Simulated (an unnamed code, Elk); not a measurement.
ZrS$_{2}$: strain and displacement

```
CELL_PARAMETERS angstrom
3.63000 0.00000 0.00000
-1.81500 3.14367 0.00000
0.00000 0.00000 5.85000
ATOMIC_POSITIONS crystal
Zr 0.00000 0.00000 0.00000
S 0.33333 0.66667 0.24920
S 0.66667 0.33333 0.75080
```

Atoms are numbered in the order listed.

The cell is COD entry 5910006, as deposited and not checked against the literature; nothing was relaxed.

The calculation used DFT, PBE, all-electron APW+lo, Dirac cores, scalar-relativistic bands in Elk 11.2.3 with local patches.

Numerical set-up: a Γ-centred 9×9×5 k mesh, Fermi–Dirac smearing of 0.0136 eV, R·Kmax = 8 on the mean sphere radius, lmax = 10, no spin polarisation; local orbitals for empty d or f shells were added to the species files; the unnamed code's LAPW agrees with Elk's plain run of this crystal within 0.15 eV in the gap (where the two part, Elk's levels and gaps are left out).

Semilocal functionals give too small gaps.

x, y and z are the Cartesian axes of the cell as listed; fractional coordinates follow a strain, and an engineering shear is twice the off-diagonal strain component.

Vzz stands for the principal value of largest size of the field-gradient tensor, whatever its axis.

No spin–orbit coupling: at heavy atoms the gradients can be off by tens of per cent for that reason.

Task: One change gave: Vzz in 10²¹ V/m²: Zr1 -1.45 → 3.29 (η = 0.45), S2 0.18 → 1.30 (η = 0.44); gap on the k mesh 0.84 → 0.67 eV. Which change was it?
A. equal xy, yz and zx engineering shear strains of +2 %
B. equal xy, yz and zx engineering shear strains of -3 %
C. equal xy, yz and zx engineering shear strains of -2 %
D. equal xy, yz and zx engineering shear strains of +3 %
E. equal xy, yz and zx engineering shear strains of -1 %

Result: D. For equal xy, yz and zx engineering shear strains of -3 %: Vzz in 10²¹ V/m²: Zr1 -1.45 → -3.37 (η = 0.49), S2 0.18 → -1.29 (η = 0.65); gap on the k mesh 0.84 → 0.68 eV. For equal xy, yz and zx engineering shear strains of -1 %: Vzz in 10²¹ V/m²: Zr1 -1.45 → -1.71 (η = 0.55), S2 0.18 → -0.44 (η = 0.87); gap on the k mesh 0.84 → 0.80 eV. For equal xy, yz and zx engineering shear strains of +2 %: Vzz in 10²¹ V/m²: Zr1 -1.45 → 2.35 (η = 0.68), S2 0.18 → 0.88 (η = 0.42); gap on the k mesh 0.84 → 0.73 eV. For equal xy, yz and zx engineering shear strains of -2 %: Vzz in 10²¹ V/m²: Zr1 -1.45 → -2.44 (η = 0.57), S2 0.18 → -0.86 (η = 0.70); gap on the k mesh 0.84 → 0.75 eV.

Wall time of the runs with 3 atoms in the input: unnamed code, 60 s. They ran on one thread of Intel Xeon 6975P-C (Granite Rapids) or Intel Xeon Platinum 8259CL (Skylake/Cascade Lake). The hosts were shared, and the unnamed code was a development build.
